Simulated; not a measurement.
# InP (P6_3mc): further runs

One crystal, InP, is run at these levels: LDA; tasks: single point, equation of state.

Everything below comes from runs of the program. Logs are shortened: lines on timing, memory, paths and dates and some standing lists are left out, and cuts for length are marked.

## 1. Starting point

The structure is hexagonal, space group P6_3mc (No. 186). Conventional cell: a = 4.168 Å, b = 4.168 Å, c = 6.840 Å, α = 90.00°, β = 90.00°, γ = 120.00°. In (site symmetry 3m) is surrounded by 4 P at 2.55 to 2.56 Å. Around P (site symmetry 3m) lie 4 In at 2.55 to 2.56 Å.

Measurements of this composition are mostly on another form, of space group No. 216.

## 2. Single point, LDA, 24.18 Å³/atom (volume scaled by 0.94)

input.yaml reads:

```yaml
crystal:
  lattice:
    - [4.0830232956, 0.0, 0.0]
    - [-2.0415116477, 3.5360018982, 0.0]
    - [0.0, 0.0, 6.7003592563]
  atoms:
    - { symbol: In, position: [0.3333333333, 0.6666666667, 0.00019625] }
    - { symbol: In, position: [0.6666666667, 0.3333333333, 0.50019625] }
    - { symbol: P, position: [0.3333333333, 0.6666666667, 0.37480475] }
    - { symbol: P, position: [0.6666666667, 0.3333333333, 0.87480475] }
hamiltonian:
  xc: lda
  pseudopotentials: { kind: paw }
kpoints:
  mp_grid: { grid: [7, 7, 4] }
scf:
  occupations: { method: fermi_dirac, width: 0.05 }
output:
  forces: true
  stress: true
  eigenvalues: true
```

Potentials or basis: built-in PAW.

Run with:

```bash
dft run input.yaml --threads 2 --pin off --max-ram 5632MiB --backend cpu --events-out ev --progress --plain --runs-dir out
```

What it wrote:

```text
Warning: RAYON_NUM_THREADS=2 ignored (pool sized by the plan → 2); use --threads N
Engine: dft, aarch64-unknown-linux-gnu
Pseudopotentials: kind: paw
Pseudopotential: In, paw, valence charge 13, recommended cutoff 420 eV (normal), In.paw
Pseudopotential: P, paw, valence charge 5, recommended cutoff 420 eV (normal), P.paw
Functional definition: SPW92
  exchange = slater_x
  correlation = pw_c
Crystal: 4 atoms, lattice volume = 96.737 Å³
Basis set: ecut = 420 eV, 1883 PW (Γ)
Bands: 22, of which v1, the nominal top of the filled ones, is band 18 counted from 1 (17 counted from 0)
Symmetry: 12 space group operations
Space group: P63mc (ITA 186), of the structure as read, at distance tolerance 4.6e-5 Å
k-points: 24 of 196 (time reversal used)
Non-local potential: In, projectors of the file, l = 0: 2, l = 1: 2, l = 2: 2, l = 3: 2
Non-local potential: P, projectors of the file, l = 0: 2, l = 1: 2, l = 2: 2
PAW form: soft (Blöchl's): semilocal exchange-correlation on the pseudo side does not see the compensation charge
PAW frozen core: In, regenerated for the run's functional, and the local potential with it (the file was generated under x = pbe(κ = 0.804, μ = 0.2195149727645171), c = pbe(β = 0.06672455060314922))
PAW frozen core: P, regenerated for the run's functional, and the local potential with it (the file was generated under x = pbe(κ = 0.804, μ = 0.2195149727645171), c = pbe(β = 0.06672455060314922))
PAW one-centre angular grid: In, 590 points (default); XC on 64 Gauss nodes
PAW one-centre angular grid: P, 110 points (default); XC on 64 Gauss nodes
Initial density: superposition of atomic densities (neutral atoms: chi_scale 0, normalization atom), corrected by the library's trained network
Initial wavefunctions: pseudopotential atomic-orbital guess
Functional: x = slater, c = lda
SCF iter   1: F=—  HF=-12367.089228 eV  |F-HF|=—  |Δ(HF+E_count)|=         —  Δρ=8.22e-3  dr2=6.34e-2  ethr=1.77e-3  ⟨swp⟩=7.5  Hψ=2825  notcnv=0
preconditioner: auto → Resta (q_TF=auto, 2.314 Å⁻¹)  ε∞=3.9  [insulator: Δε(μ)=0.712 eV  Ē_g=13.293 eV  σ=0.050 eV  W_gap=1.00  n_scr=22 (ndim 8)  ℏωp=22.7 eV  f_vac=0.026  D(μ)=0.00/eV (n_scr^D=0)  ε∞_Penn≈3.9]
SCF iter   2: F=—  HF=-12367.071241 eV  |F-HF|=—  |Δ(HF+E_count)|=   1.80e-2  Δρ=3.58e-3  dr2=1.20e-2  ethr=1.76e-4  ⟨swp⟩=2.3  Hψ=913  notcnv=0
SCF iter   3: F=—  HF=-12367.067714 eV  |F-HF|=—  |Δ(HF+E_count)|=   3.53e-3  Δρ=5.90e-4  dr2=3.16e-4  ethr=3.33e-5  ⟨swp⟩=3.0  Hψ=993  notcnv=0
SCF iter   4: F=—  HF=-12367.067695 eV  |F-HF|=—  |Δ(HF+E_count)|=   1.83e-5  Δρ=9.19e-5  dr2=1.45e-5  ethr=8.78e-7  ⟨swp⟩=2.6  Hψ=710  notcnv=0
SCF iter   5: F=—  HF=-12367.067695 eV  |F-HF|=—  |Δ(HF+E_count)|=   2.10e-7  Δρ=4.54e-5  dr2=1.51e-6  ethr=4.04e-8  ⟨swp⟩=2.0  Hψ=1005  notcnv=0
SCF iter   6: F=—  HF=-12367.067695 eV  |F-HF|=—  |Δ(HF+E_count)|=   1.88e-7  Δρ=9.91e-6  dr2=1.52e-7  ethr=4.18e-9  ⟨swp⟩=2.0  Hψ=984  notcnv=0
SCF iter   7: F=-12367.067695 eV  HF=-12367.067695 eV  |F-HF|=1.73e-10  |Δ(HF+E_count)|=   1.07e-9  Δρ=2.39e-6  dr2=6.48e-9  ethr=2.78e-10  ⟨swp⟩=6.6  Hψ=2291  notcnv=0
SCF 1 converged in 7 iterations: F = -12367.067695 eV  dr2 = 6.48e-9
SCF converged after 7 iterations
Free energy (F): -12367.067695 eV
Harris-Foulkes:  -12367.067695 eV  (|F-HF|=1.73e-10)
Internal energy: -12367.067689 eV  (E = F + TS)
E sigma→0 (E₀):  -12367.067692 eV
Entropy (-TS):   -0.000006 eV (-0.002 meV/atom)
Fermi energy:    7.711173 eV
--- Per-component energies (eV) ---
  E_band       = -99.005010
  E_kinetic    = 631.524792
  E_local      = -2762.260928  (includes V_loc(G=0)·N_el)
  E_nonlocal   = 811.768877
  E_hartree    = 1085.463262
  E_xc         = -549.907281
  E_vxc        = -324.674336  (∫ρ·V_xc dr)
  E_paw        = -9112.915440  (= ΣΔE_a)
  E_vpaw       = -626.291260  (= ΣTr[D̂ρ^β])
  E_aug_tail   = 0.000057  (compensation charges beyond the density's cutoff)
  E_ewald      = -2471.544804
  E_core_change = 0.803776  (= ΣΔE_core)
  E_smearing   = -0.000006  (= −TS)
  E_closure    = -0.000000  (closes the sum)
  Σ components = -12367.067695   (vs F -12367.067695, Δ=0.00e0)
--- Forces (eV/Å), atoms counted from 1 ---
  atom   1  In     0.00000000    -0.00000000     0.01047888
  atom   2  In    -0.00000000     0.00000000     0.01047888
  atom   3  P      0.00000000    -0.00000000    -0.01047843
  atom   4  P     -0.00000000     0.00000000    -0.01047843
  max |Σ_I F_I| component: 8.92e-7 eV/Å
--- Stress (GPa, compression-positive) ---
        1.591263       0.000000       0.000000
        0.000000       1.591263       0.000000
        0.000000       0.000000       1.648501
  P = ⅓ Tr σ = 1.6103 GPa (16.103 kbar)
--- Band table (eV; the first three rows and the last of 24) ---
  k-point 0: bands = ["-7.1516", "-7.0083", "-6.9998", "-6.9998", "-6.9738", "-6.9738", "-6.8515", "-6.8515", "-6.8113", "-6.8113", "-4.5883", "-2.6904", "1.1977", "6.1884", "6.1884", "7.1895", "7.3076", "7.3076", "8.0746", "8.4400", "11.1173", "11.1173"]
  k-point 1: bands = ["-7.1316", "-7.0305", "-6.9970", "-6.9970", "-6.9786", "-6.9786", "-6.8447", "-6.8447", "-6.8163", "-6.8163", "-4.3979", "-3.1253", "1.9603", "5.6074", "6.3255", "6.3255", "7.1086", "7.1086", "8.6041", "9.1447", "11.2847", "11.2847"]
  k-point 2: bands = ["-7.0821", "-7.0821", "-6.9887", "-6.9887", "-6.9887", "-6.9887", "-6.8296", "-6.8296", "-6.8296", "-6.8296", "-3.8608", "-3.8608", "3.6392", "3.6392", "6.6874", "6.6874", "6.6874", "6.6874", "9.0451", "9.0451", "11.7469", "11.7469"]
  k-point 23: bands = ["-7.1727", "-7.1727", "-6.9383", "-6.9383", "-6.9305", "-6.9305", "-6.8444", "-6.8444", "-6.8268", "-6.8268", "-2.2043", "-2.2043", "1.3882", "1.3882", "3.9585", "3.9585", "5.6681", "5.6681", "9.7799", "9.7799", "11.8730", "11.8730"]
```

Wall time 4.9 s (2 threads of Arm Neoverse N1, shared host); peak memory 0.31 GiB.

Results:

* Free energy: -12367.0677 eV
* Pressure: 1.6 GPa
* Largest force: 0.010 eV/Å
* Band gap on the k mesh: 0.77 eV, direct

Caveat: odd divisions of the mesh miss points on the zone boundary, where band edges often lie, so the gap on the mesh can be too wide; spin-orbit coupling is left out, which moves the levels of the heavy elements; the PAW data sets come from PBE, with cores solved anew for the run's functional, which leaves a small shift of forces and pressure.

## 3. Single point, LDA, 24.70 Å³/atom (volume scaled by 0.96)

input.yaml, as its differences from that of step 2:

```diff
@@ -2,5 +2,5 @@
   lattice:
-    - [4.0830232956, 0.0, 0.0]
-    - [-2.0415116477, 3.5360018982, 0.0]
-    - [0.0, 0.0, 6.7003592563]
+    - [4.1117779281, 0.0, 0.0]
+    - [-2.055888964, 3.5609041404, 0.0]
+    - [0.0, 0.0, 6.7475464396]
   atoms:
```

Potentials or basis: built-in PAW.

Run with:

```bash
dft run input.yaml --threads 2 --pin off --max-ram 5632MiB --backend cpu --events-out ev --progress --plain --runs-dir out
```

It took 4.6 s on 2 threads of Arm Neoverse N1, shared host; peak memory 0.32 GiB.

The run converged. Its results:

```yaml
Free_energy: -12367.0781 eV
Pressure: 0.0 GPa
Largest_force: 0.005 eV/Å
Band_gap_on_the_k_mesh: 0.65 eV, direct
```

Caveat: odd divisions of the mesh miss points on the zone boundary, where band edges often lie, so the gap on the mesh can be too wide; spin-orbit coupling is left out, which moves the levels of the heavy elements; the PAW data sets come from PBE, with cores solved anew for the run's functional, which leaves a small shift of forces and pressure.

## 4. Single point, LDA, 25.21 Å³/atom (volume scaled by 0.98)

input.yaml, as its differences from that of step 3:

```diff
@@ -2,5 +2,5 @@
   lattice:
-    - [4.1117779281, 0.0, 0.0]
-    - [-2.055888964, 3.5609041404, 0.0]
-    - [0.0, 0.0, 6.7475464396]
+    - [4.1401359134, 0.0, 0.0]
+    - [-2.0700679567, 3.5854628761, 0.0]
+    - [0.0, 0.0, 6.7940827132]
   atoms:
@@ -21 +21,5 @@
   eigenvalues: true
+  write_density: true
+  write_potential: true
+  elf: true
+  volumetric_format: npy
```

Run with:

```bash
dft run input.yaml --threads 2 --pin off --max-ram 5632MiB --backend cpu --events-out ev --progress --plain --runs-dir out
```

Run time: 6.5 s. Hardware: 2 threads of Arm Neoverse N1, shared host; peak memory 0.33 GiB.

The run converged. Its results:

- Free energy: -12367.0693 eV
- Pressure: -1.4 GPa
- Band gap on the k mesh: 0.53 eV, direct

Caveat: odd divisions of the mesh miss points on the zone boundary, where band edges often lie, so the gap on the mesh can be too wide; spin-orbit coupling is left out, which moves the levels of the heavy elements; the PAW data sets come from PBE, with cores solved anew for the run's functional, which leaves a small shift of forces and pressure.

## 5. Single point, LDA, 25.73 Å³/atom

input.yaml, as its differences from that of step 4:

```diff
@@ -2,5 +2,5 @@
   lattice:
-    - [4.1401359134, 0.0, 0.0]
-    - [-2.0700679567, 3.5854628761, 0.0]
-    - [0.0, 0.0, 6.7940827132]
+    - [4.1681106533, 0.0, 0.0]
+    - [-2.0840553266, 3.6096897115, 0.0]
+    - [0.0, 0.0, 6.83999007]
   atoms:
```

Run with:

```bash
dft run input.yaml --threads 2 --pin off --max-ram 5632MiB --backend cpu --events-out ev --progress --plain --runs-dir out
```

Run time: 7.3 s. Hardware: 2 threads of Arm Neoverse N1, shared host; peak memory 0.33 GiB.

It converged, with:

| Property | Result |
| --- | --- |
| Free energy | -12367.0436 eV |
| Pressure | -2.6 GPa |
| Largest force | 0.005 eV/Å |
| Band gap on the k mesh | 0.42 eV, direct |

Caveat: odd divisions of the mesh miss points on the zone boundary, where band edges often lie, so the gap on the mesh can be too wide; spin-orbit coupling is left out, which moves the levels of the heavy elements; the PAW data sets come from PBE, with cores solved anew for the run's functional, which leaves a small shift of forces and pressure.

## 6. Single point, LDA, 26.24 Å³/atom (volume scaled by 1.02)

input.yaml, as its differences from that of step 5:

```diff
@@ -2,5 +2,5 @@
   lattice:
-    - [4.1681106533, 0.0, 0.0]
-    - [-2.0840553266, 3.6096897115, 0.0]
-    - [0.0, 0.0, 6.83999007]
+    - [4.1957148396, 0.0, 0.0]
+    - [-2.0978574197, 3.6335956381, 0.0]
+    - [0.0, 0.0, 6.8852893376]
   atoms:
```

Potentials or basis: built-in PAW.

Run with:

```bash
dft run input.yaml --threads 2 --pin off --max-ram 5632MiB --backend cpu --events-out ev --progress --plain --runs-dir out
```

It took 6.9 s on 2 threads of Arm Neoverse N1, shared host; peak memory 0.33 GiB.

Results (log left out):

```
Free energy            : -12367.0028 eV
Pressure               : -3.7 GPa
Largest force          : 0.009 eV/Å
Band gap on the k mesh : 0.31 eV, direct
```

Caveat: odd divisions of the mesh miss points on the zone boundary, where band edges often lie, so the gap on the mesh can be too wide; spin-orbit coupling is left out, which moves the levels of the heavy elements; the PAW data sets come from PBE, with cores solved anew for the run's functional, which leaves a small shift of forces and pressure.

## 7. Single point, LDA, 26.76 Å³/atom (volume scaled by 1.04)

input.yaml, as its differences from that of step 6:

```diff
@@ -2,5 +2,5 @@
   lattice:
-    - [4.1957148396, 0.0, 0.0]
-    - [-2.0978574197, 3.6335956381, 0.0]
-    - [0.0, 0.0, 6.8852893376]
+    - [4.2229605046, 0.0, 0.0]
+    - [-2.1114802522, 3.6571910761, 0.0]
+    - [0.0, 0.0, 6.9300002615]
   atoms:
@@ -21,5 +21 @@
   eigenvalues: true
-  write_density: true
-  write_potential: true
-  elf: true
-  volumetric_format: npy
```

Run with:

```bash
dft run input.yaml --threads 2 --pin off --max-ram 5632MiB --backend cpu --events-out ev --progress --plain --runs-dir out
```

Wall time 5.1 s (2 threads of Arm Neoverse N1, shared host); peak memory 0.32 GiB.

It converged, with:

```yaml
Free_energy: -12366.9487 eV
Pressure: -4.7 GPa
Largest_force: 0.012 eV/Å
Band_gap_on_the_k_mesh: 0.20 eV, direct
```

Caveat: odd divisions of the mesh miss points on the zone boundary, where band edges often lie, so the gap on the mesh can be too wide; spin-orbit coupling is left out, which moves the levels of the heavy elements; the PAW data sets come from PBE, with cores solved anew for the run's functional, which leaves a small shift of forces and pressure.

## 8. Single point, LDA, 27.27 Å³/atom (volume scaled by 1.06)

input.yaml, as its differences from that of step 7:

```diff
@@ -2,5 +2,5 @@
   lattice:
-    - [4.2229605046, 0.0, 0.0]
-    - [-2.1114802522, 3.6571910761, 0.0]
-    - [0.0, 0.0, 6.9300002615]
+    - [4.2498590674, 0.0, 0.0]
+    - [-2.1249295336, 3.6804859148, 0.0]
+    - [0.0, 0.0, 6.9741415806]
   atoms:
```

Run with:

```bash
dft run input.yaml --threads 2 --pin off --max-ram 5632MiB --backend cpu --events-out ev --progress --plain --runs-dir out
```

Run time: 5.6 s. Hardware: 2 threads of Arm Neoverse N1, shared host; peak memory 0.32 GiB.

Results (log left out):

```
Free energy            : -12366.8830 eV
Pressure               : -5.5 GPa
Largest force          : 0.015 eV/Å
Band gap on the k mesh : 0.10 eV, direct
```

Caveat: odd divisions of the mesh miss points on the zone boundary, where band edges often lie, so the gap on the mesh can be too wide; spin-orbit coupling is left out, which moves the levels of the heavy elements; the PAW data sets come from PBE, with cores solved anew for the run's functional, which leaves a small shift of forces and pressure.

## 9. Equation of state, LDA

Potentials or basis: built-in PAW.

This step only gathers the single runs of the series.

Results:

```
Equilibrium volume                        : 24.71 Å³/atom
Bulk modulus at fixed shape and positions : 71 GPa
Pressure derivative of the bulk modulus   : 4.8
```

Energy against volume, from the lowest point:
```csv
volume (Å³/atom),energy (meV/atom)
24.184,2.59
24.699,0.00
25.213,2.18
25.728,8.61
26.242,18.80
26.757,32.33
27.272,48.78
```

Caveat: the cell was scaled at fixed shape and fractional positions, which overstates the stiffness of a crystal with free parameters, most of all of layers and chains.
